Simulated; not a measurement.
Epitaxial strain in MnRh: moduli and critical thickness

These are results of DFT r2SCAN, scalar-relativistic, plane waves, PAW, not measurements. Run with 500 eV cutoff, 18×18×18 k-mesh, Gaussian smearing of 0.10 eV, collinear spin.

Reference structure (relaxed):

```xyz
2
Lattice="3.0237 0.0000 0.0000 0.0000 3.0237 0.0000 0.0000 0.0000 3.0237" Properties=species:S:1:pos:R:3 pbc="T T T"
Mn    0.0000    0.0000    0.0000
Rh    1.5119    1.5119    1.5119
```

The a-b plane is strained alike in both directions, as on a substrate, while c and the atoms relax within the symmetry that the strain leaves. Stress is positive in compression; energies are free energies at the smearing used, per atom. In a metal the modulus and the response of c depend on the k mesh and the smearing, and in simple metals such as Al they can be off by tens of per cent.

With moments and this functional the run may sit in a state above the lowest one.

| strain (%) | c (Å) | σ in plane (GPa) | ΔE (meV/atom) |
| --- | --- | --- | --- |
| -2.0 | 3.0895 | 5.65 | 9.47 |
| +0.0 | 3.0237 | -0.08 | 0.00 |
| +2.0 | 2.9656 | -4.95 | 8.80 |

Task: Get the biaxial modulus twice, from the stresses and from the energies of the innermost pair.

Result: From stress: M = −Δσ/Δε = (5.65 − (-4.95)) / 0.040 = 265 GPa. Two in-plane directions each store σε/2, so the energy density is Mε²: M = (mean ΔE)/(V ε²) = 9.14 meV / (13.823 Å³ × 0.020²) × 0.16022 GPa Å³/meV = 265 GPa. The two agree.

Task: How does c respond, and up to what thickness can a film with 1 % or 2 % misfit stay coherent on a thick substrate?

Result: c answers with ε_c = −1.02 ε. In an isotropic solid that ratio is 2ν/(1 − ν), so ν = r/(2 + r) = 0.34. A film of thickness h stores Mε²h per area, 26.5 mJ/m² per nm at 1 %. The Matthews–Blakeslee balance for pure edge misfit dislocations, h = b/(8πf(1 + ν)) × (ln(h/b) + 1), with b taken as the in-plane vector a = 3.02 Å, solved by iteration, gives 2.9 nm at f = 1 % and 1.0 nm at 2 %. This is an isotropic estimate in which the moduli cancel; the real Burgers vector, glide system, anisotropy and slow kinetics can shift it by a factor of a few, mostly upward.

Wall time of the runs with 2 atoms in the input, where recorded: r2SCAN single point, 64 s; r2SCAN cell relaxation (2 runs), 8.6 to 10 min each. They ran on one thread of Arm Neoverse V1. Launch command: `dft run input.yaml --threads 1 --pin off --max-ram 2560MiB --backend cpu --events-out ev --progress --plain --runs-dir out`. The times give a sense of scale, and aren't a controlled comparison. The hosts were shared, so the times are rough. The program was a development build.
